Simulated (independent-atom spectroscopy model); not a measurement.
## Simulated characterisation of K₂PAu

Density 4.559 g/cm³ (from a cell in the Crystallography Open Database); formula mass 306 g/mol; mass fractions K 25.5 %, P 10.1 %, Au 64.4 %.

**Electron-excited X-ray lines.** Line intensities are computed for a thin foil, without absorption or detector efficiency. Only a fixed set of main lines is modelled (Kα, Kβ; from Sc Lℓ, Lη, Lα, Lβ1-4,6,15, Lγ1-3; from Gd Mα and Mβ, which are rough), and Siegbahn partners within 80 eV are merged at their weighted mean. Lines under 0.5 % are left out.

Conditions: 80 keV beam, spectrum up to 20 keV.

Peaks as energy (keV) (assignment, relative intensity): 2.010 (P Kα1,2, 47.1), 2.121 (Au Mα1,2, 79.9), 2.136 (P Kβ1,3, 2.1), 2.203 (Au Mβ, 42.8), 3.313 (K Kα1,2, 100.0), 3.590 (K Kβ1,3, 11.6), 8.494 (Au Lℓ, 2.1), 9.628 (Au Lα2, 4.3), 9.713 (Au Lα1, 38.0), 11.160 (Au Lβ6, 0.52), 11.205 (Au Lβ4, 1.9), 11.443 (Au Lβ1, 14.6), 11.583 (Au Lβ2,15, 7.9), 11.610 (Au Lβ3, 2.1), 13.382 (Au Lγ1, 2.9), 13.807 (Au Lγ3, 0.58).

**Photon attenuation.** Calculated by the mixture rule from the Elam, Ravel and Sieber tables (narrow beam).

```csv
hν (keV),μ/ρ (cm²/g),half-value layer (mm),photo (%),coherent (%),incoherent (%)
3.33,1218,0.00125,99.4,0.6,0.0
5,590.0,0.00258,99.0,1.0,0.0
10,100.3,0.0152,96.6,3.4,0.1
20,54.06,0.0281,96.9,2.9,0.2
30,18.76,0.0810,94.6,4.9,0.6
50,4.943,0.308,89.0,8.7,2.3
200,0.6395,2.38,78.0,6.3,15.7
273,0.3333,4.56,65.6,6.8,27.5
661.7,0.09511,16.0,26.3,4.5,69.3
699,0.09025,16.8,24.5,4.2,71.3
```

**X-ray optical constants.** Calculated from Henke scattering factors for independent atoms, n = 1 − δ + iβ; rough below about 100 eV and near edges. The attenuation length counts photoabsorption alone, and no critical angle is given where β exceeds 0.3 δ.

| hν (eV) | δ | β | attenuation length (μm) | critical angle (°) |
| --- | --- | --- | --- | --- |
| 63.9 | 5.317e-02 | 2.623e-02 | 0.0589 | – |
| 91.84 | 2.875e-02 | 1.134e-02 | 0.0947 | – |
| 145 | 9.357e-03 | 4.898e-03 | 0.139 | – |
| 183.3 | 5.731e-03 | 3.645e-03 | 0.148 | – |
| 524.9 | 1.757e-03 | 1.176e-03 | 0.160 | – |
| 1253.6 | 4.165e-04 | 1.009e-04 | 0.780 | 1.65 |
| 4510.8 | 3.831e-05 | 7.883e-06 | 2.77 | 0.502 |
| 6403.8 | 1.952e-05 | 2.282e-06 | 6.75 | 0.358 |

The total electron density is 1.18 per Å³.

**Photoelectron survey.** Simulated without chemical shifts from Dirac-Slater cross sections, dipole angular factors and TPP-2M paths; analyser transmission is flat. The TPP-2M gap parameter is set to 0, which shortens the paths if the solid is an insulator. The tabulated P 2p energy lies about 5 eV above that of elemental phosphorus, near the values of phosphates. Listed are full shells bound by more than 14 eV, with kinetic energy above 150 eV and area above 1 % of the strongest (a doublet is listed only if both partners pass the cuts on binding and kinetic energy, and then whole if its stronger partner passes 1 %); Auger lines and the 2s levels of N, O and F are left out, and shallow levels are bands in real solids.

Conditions: photon energy 1486.7 eV, 45° between source and analyser.

```tsv
binding energy (eV)	assignment	relative intensity
18.3	K 3p	7.3
34.8	K 3s	5.1
57.2	Au 5p3/2	10.5
74.2	Au 5p1/2	4.3
83.9	Au 4f7/2	96.4
87.6	Au 4f5/2	75.6
107.2	Au 5s	4.2
135.3	P 2p3/2	7.7
136.2	P 2p1/2	3.9
189.3	P 2s	9.8
294.6	K 2p3/2	44.8
297.3	K 2p1/2	23.0
335.1	Au 4d5/2	100.0
353.2	Au 4d3/2	68.7
378.6	K 2s	33.8
546.3	Au 4p3/2	42.4
642.7	Au 4p1/2	14.1
762.1	Au 4s	10.7
```
